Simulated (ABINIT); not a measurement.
Crystal: BaF2 (Frankdicksonite).

```xyz
3
Lattice="0.0000 3.1000 3.1000 3.1000 0.0000 3.1000 3.1000 3.1000 0.0000" Properties=species:S:1:pos:R:3 pbc="T T T"
Ba    0.0000    0.0000    0.0000
F     4.6501    4.6501    4.6501
F     1.5500    1.5500    1.5500
```

Base run:

| Item | Value |
| --- | --- |
| Program | ABINIT 10.8.3 (patched build) |
| Functional | WC |
| Potentials or basis | JTH PAW PBE v2.0 |
| Cutoff | 626 eV |
| k mesh | 8 × 8 × 8 |
| Occupations | fermi-dirac, width 0.05 eV |
| Spin | no spin polarisation |

Its results: band gap on the k mesh 6.80 eV, indirect (least direct gap 6.88 eV); pressure -0.9 GPa.

The run is repeated on the same cell with these changes: functional from WC to LDA; potentials or basis from JTH PAW PBE v2.0 to PseudoDojo NC SR LDA v0.4.1 standard; cutoff from 626 eV to 1143 eV. What comes out?

Band gap on the k mesh 6.43 eV, indirect (least direct gap 6.53 eV); pressure -4.2 GPa.

Caveats: spin-orbit coupling is left out, which moves the levels of the heavy elements; this set's barium file shifts pressures by 1.5 GPa and gaps by 0.1 eV against other sets (some runs); the PAW data sets were made with another functional, which shifts forces and pressure a little (some runs); this release of the barium file is off (some runs).

Wall-clock times with 3 atoms in the input: WC band structure, 83 s; LDA band structure, 4 min. They ran on one thread of Arm Neoverse V1. Launch command: `abinit run.abi > log 2>&1`. This isn't a like-for-like benchmark. The hosts were shared with other jobs.
